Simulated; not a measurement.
Structures of Ti2AlC: which is lowest?

Plane-wave DFT with scalar-relativistic PAW potentials, cutoff 500 eV, Γ-centred meshes chosen by cell and gap, Gaussian smearing with energies taken to zero width. Every cell was relaxed (cell and atoms) in a run of its own, within the symmetry of its start. Functional: r2SCAN.

Relaxed structures (starts from databases or built by putting these elements on another compound's sites):
A. P3m1, 4 atoms in the computed cell, a = 3.066 Å, c = 7.287 Å; sites (symmetry × multiplicity) Ti 3m. × 1 + 3m. × 1, Al 3m. × 1, C 3m. × 1; start: built
B. P6_3/mmc, 8 atoms in the computed cell, a = 3.055 Å, c = 13.718 Å; sites (symmetry × multiplicity) Ti 3m. × 4, Al -6m2 × 2, C -3m. × 2; start: database
C. R-3m, 4 atoms in the computed cell, a = 3.056 Å, c = 20.653 Å; sites (symmetry × multiplicity) Ti 3m × 6, Al -3m × 3, C -3m × 3; start: built

Rank them by energy. Could pressure change the order?

```csv
structure,group,E − E(lowest) (meV/atom),V (Å³/atom),gap on mesh (eV)
B,P6_3/mmc,0.0,13.86,0.00
C,R-3m,47,13.92,0.00
A,P3m1,300,14.83,0.00
```

B is lowest, 47 meV/atom under C. The lowest is also the densest of these, so pressure wouldn't bring one of the others in at first order. Other structures may lie lower than all of these, and vibrations aren't counted.

Timing: 3 timed runs behind this (r2SCAN cell relaxation; inputs of 4 to 8 atoms) needed 51 s to 3.4 min of wall time each, on 1 to 2 threads of various Arm Neoverse and Intel Xeon processors. Launch command of the longest: `dft run input.yaml --threads 1 --pin off --max-ram 2560MiB --backend cpu --events-out ev --progress --plain --runs-dir out`. The hosts were shared with other jobs. The program was a development build.
